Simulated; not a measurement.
# Z2 indices of TlIO3, calculated with an electronic-structure code

Space group R3m (No. 160), 5 atoms in the cell of the first input below: a = 4.505 Å, b = 4.505 Å, c = 4.505 Å, α = 88.52°, β = 88.52°, γ = 88.52°.

The structure comes from the Materials Project database of computed cells (whether it is a measured phase wasn't checked), with its volume kept and shape and atoms relaxed (pressure 2.0 GPa with this functional, without spin–orbit coupling). Functional: PBE.

Input:

```yaml
crystal:
  lattice:
    - [3.143866322, 1.8151120673, 2.6671481322]
    - [-3.143866322, 1.8151120673, 2.6671481322]
    - [0.0, -3.6302241346, 2.6671481323]
  atoms:
    - { symbol: I, position: [0.5024569203, 0.5024569203, 0.5024569203] }
    - { symbol: O, position: [0.909286428, 0.4601639398, 0.4601639398] }
    - { symbol: O, position: [0.4601639398, 0.909286428, 0.4601639398] }
    - { symbol: O, position: [0.4601639398, 0.4601639398, 0.909286428] }
    - { symbol: Tl, position: [0.005628782, 0.005628782, 0.005628782] }
basis:
  ecutwfc: 420
  ecutrho_ratio: 4
kpoints:
  mp_grid: { grid: [4, 4, 4] }
hamiltonian:
  xc: pbe
scf:
  occupations: { method: gaussian, width: 0.05 }
output:
  forces: true
  stress: true
  eigenvalues: true
  populations: true
  topological_invariants: true
magnetization:
  noncollinear: true
  spin_orbit: true
```

```bash
dft run input.yaml --threads 8 --pin off --max-ram 15360MiB --backend cpu --events-out ev --progress --plain --runs-dir out
```

Time: 31 s on 8 threads of Arm Neoverse V1, with other jobs on the host, peak memory 1.1 GiB.

Without spin–orbit coupling the gap on a 6×6×6 mesh is 2.52 eV. With it, in a separate run (self-consistent on 6×6×6, bands on 8×8×8), a gap of 2.31 eV parts the filled from the empty bands (a gap on a mesh is an upper bound, as the edges may lie between its points, so gaps on unlike meshes don't measure the coupling's effect alone). The indices are those of the lowest 48 bands, and their direct separation from the next band is open. They come from Wilson loops on the time-reversal planes.

Question: The cell is scaled in volume by 0.96 and 1.05 with the atoms carried along. Do the indices change?

Answer: No.

```csv
volume ratio,pressure with spin–orbit coupling (GPa),smallest direct separation sampled (eV),at k,separation,Z2
0.96,6.2,2.352,-0.50 -0.50 -0.50,open,(0;000)
1.00,2.0,2.321,-0.50 -0.50 -0.50,open,(0;000)
1.05,-2.0,2.275,-0.50 -0.50 -0.50,open,(0;000)
```

Caveats: Kohn–Sham gaps are too small; Z2 indices don't see topology that rests on crystal symmetry, and an even number of inversions cancels; atoms feel forces of up to 1.12 eV/Å at volume ratio 0.96; atoms feel forces of up to 1.13 eV/Å at volume ratio 1.05; the cell shown stands at 2.0 GPa, so it isn't this functional's equilibrium.

All four indices stay zero across the volume range, so the compound remains a trivial insulator in the Z2 sense. Changing them would require the filled and empty bands to touch, yet the smallest sampled direct separation only drifts from 2.352 eV in the compressed cell to 2.275 eV in the expanded one, always at the same k-point. Heavy Tl and I bring strong spin–orbit coupling, but it doesn't overcome the separation between the filled states, formally O 2p with the Tl 6s and I 5s lone pairs, and the empty cation p states.

The slight widening under compression probably reflects I–O antibonding character in the lowest empty states, which shorter bonds push upwards. Uniform scaling shortens the stiff I–O bonds in the same proportion as the softer Tl–O contacts, whereas real pressure would mostly squeeze the latter. The absence of an inversion is thus well supported for these cells, but the sign of the gap's drift needn't carry over to a relaxed crystal under pressure.
